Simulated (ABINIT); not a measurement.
ScAs:

```
CELL_PARAMETERS angstrom
0.00000 2.73200 2.73200
2.73200 0.00000 2.73200
2.73200 2.73200 0.00000
ATOMIC_POSITIONS crystal
As 0.50000 0.50000 0.50000
Sc 0.00000 0.00000 0.00000
```

Base run:

| Item | Value |
| --- | --- |
| Program | ABINIT 10.8.3 (patched build) |
| Functional | LDA |
| Potentials or basis | JTH PAW LDA v2.0 |
| Cutoff | 408 eV |
| k mesh | 10 × 10 × 10 |
| Occupations | fermi-dirac, width 0.05 eV |
| Spin | no spin polarisation |

Its results: band gap on the k mesh none (metal or under the smearing width); pressure -5.4 GPa.

The run is repeated on the same cell with these changes: k mesh from 10 × 10 × 10 to 3 × 3 × 3. What comes out?

Band gap on the k mesh none (metal or under the smearing width); pressure -4.7 GPa.

Caveats: some runs use coarse meshes.

Timing: of two timed runs behind this (LDA single point; inputs of 2 atoms), the shorter took 3.5 s of wall time and the longer 26 s, on one thread of Arm Neoverse V1. The hosts were shared with other jobs, which can slow a run.
